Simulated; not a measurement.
All cells below were computed with PBE (plane-wave PAW, no spin polarisation, atoms fixed as given).

Problem. Rank them by band gap on the k mesh, smallest first (a metal counts as zero).
A.
CdGa2Se4 (420 eV, 5×5×5 mesh on the cell that ran, as a rule the primitive one, fermi-dirac 0.1 eV)
```
Ga Cd Se
1.0
     0.00000    5.85447    0.00000
     5.85447    0.00000    0.00000
     2.92724    2.92724   -5.28855
Ga Cd Se
2 1 4
Direct
  0.50000 0.50000 0.00000
  0.75000 0.25000 0.50000
  0.00000 0.00000 0.00000
  0.40000 0.41000 0.72000
  0.59000 0.12000 0.28000
  0.88000 0.87000 0.72000
  0.13000 0.60000 0.28000
```
B.
SrCu4As2 (420 eV, 8×8×8 mesh on the cell that ran, as a rule the primitive one, fermi-dirac 0.1 eV)
```
Sr As Cu
1.0
     2.12181    3.67508    0.00000
    -2.12181    3.67508    0.00000
     0.00000   -2.45005    7.89287
Sr As Cu
1 2 4
Cartesian
  0.0000 0.0000 0.0000
  0.0000 0.0000 5.8581
  0.0000 4.9001 2.0348
  0.0000 0.0000 3.3955
  0.0000 4.9001 4.4974
  0.0000 2.4501 2.4902
  0.0000 2.4501 5.4027
```
C.
SrGaGeH (420 eV, 7×7×5 mesh on the cell that ran, as a rule the primitive one, gaussian 0.0458 eV)
```cif
data_structure
_symmetry_space_group_name_H-M 'P3m1'
_symmetry_Int_Tables_number 156
_cell_length_a 4.2837
_cell_length_b 4.2837
_cell_length_c 5.0603
_cell_angle_alpha 90.000
_cell_angle_beta 90.000
_cell_angle_gamma 120.000
_cell_volume 80.42
loop_
_atom_site_label
_atom_site_type_symbol
_atom_site_symmetry_multiplicity
_atom_site_Wyckoff_symbol
_atom_site_fract_x
_atom_site_fract_y
_atom_site_fract_z
_atom_site_occupancy
H1 H 1 a 0.00000 0.00000 0.90670 1
Ge1 Ge 1 b 0.33333 0.66667 0.43520 1
Sr1 Sr 1 c 0.66667 0.33333 0.00000 1
Ga1 Ga 1 a 0.00000 0.00000 0.55670 1
```

Solution. B (metal), C (0.62 eV), A (1.44 eV).

Origins: SrCu4As2, a database entry at a rescaled volume; SrGaGeH, a database entry at a rescaled volume; CdGa2Se4, a known structure type with other elements, at an estimated volume. Caveats for one or more cells: the mesh misses a band edge that the path finds.

Time and hardware: 3 timed runs behind this (inputs of 4 to 7 atoms) needed 44 s to 3.2 min of wall time each, on one thread (processor not recorded). The program was a development build.
